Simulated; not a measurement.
**AlZn2SbH12O12 — ⁶⁷Zn nuclear quadrupole resonance**

Cell: a Materials Project structure (computed, not necessarily an observed phase).

```cif
data_AlZn2SbH12O12
_symmetry_space_group_name_H-M 'P-3'
_symmetry_Int_Tables_number 147
_cell_length_a 5.4550
_cell_length_b 5.4550
_cell_length_c 9.9013
_cell_angle_alpha 90.000
_cell_angle_beta 90.000
_cell_angle_gamma 120.000
loop_
_atom_site_label
_atom_site_type_symbol
_atom_site_symmetry_multiplicity
_atom_site_Wyckoff_symbol
_atom_site_fract_x
_atom_site_fract_y
_atom_site_fract_z
Al Al 1 a 0.0000 0.0000 0.0000
Zn Zn 2 d 0.6667 0.3333 0.9940
Sb Sb 1 b 0.0000 0.0000 0.5000
H5 H 6 g 0.5412 0.8711 0.6114
H11 H 6 g 0.6916 0.7147 0.8003
O17 O 6 g 0.6954 0.6976 0.8991
O23 O 6 g 0.6599 0.7807 0.6189
```

One atom of each set is listed.

Level of theory: DFT, r2SCAN, plane waves and PAW, scalar-relativistic, 500 eV cutoff, Γ-centred 5×5×2 k-points, Fermi–Dirac smearing 0.02 eV.

⁶⁷Zn: I = 5/2, Q = 122.0 mb (year-2017 value). Static lattice, zero field.

(1) Predict the zero-field ⁶⁷Zn lines of each site.

Answers

(1) For I = 5/2 and η = 0 the lines are 3|C_Q|/20 and twice that; η pulls their ratio below 2.

```
site  atoms  V_zz (10²¹ V/m²)  C_Q (MHz)     η  line frequencies (MHz)
  Zn      2              2.89       8.51  0.00              1.28, 2.55
```

An axis of threefold or higher order runs through Zn, so V_zz lies along it and η is zero.

At this cell the principal stresses reach 5 GPa in size with r2SCAN, which can matter for small gradients. The largest force is 0.6 eV/Å, so the atoms aren't at the calculated equilibrium and relaxing them would move these values. With these PAW files V_zz is typically within 2 to 3 % of all-electron values, but misses above 10 % occur on Zn.

Cost: the run behind this (28 atoms in its input) took 76 s on one thread of Intel Xeon Platinum 8259CL (Skylake/Cascade Lake). Command: `dft run input.yaml --threads 1 --pin off --max-ram 2560MiB --backend cpu --events-out ev --progress --plain --runs-dir out`. The host was shared, so the time is rough. The program was a development build.
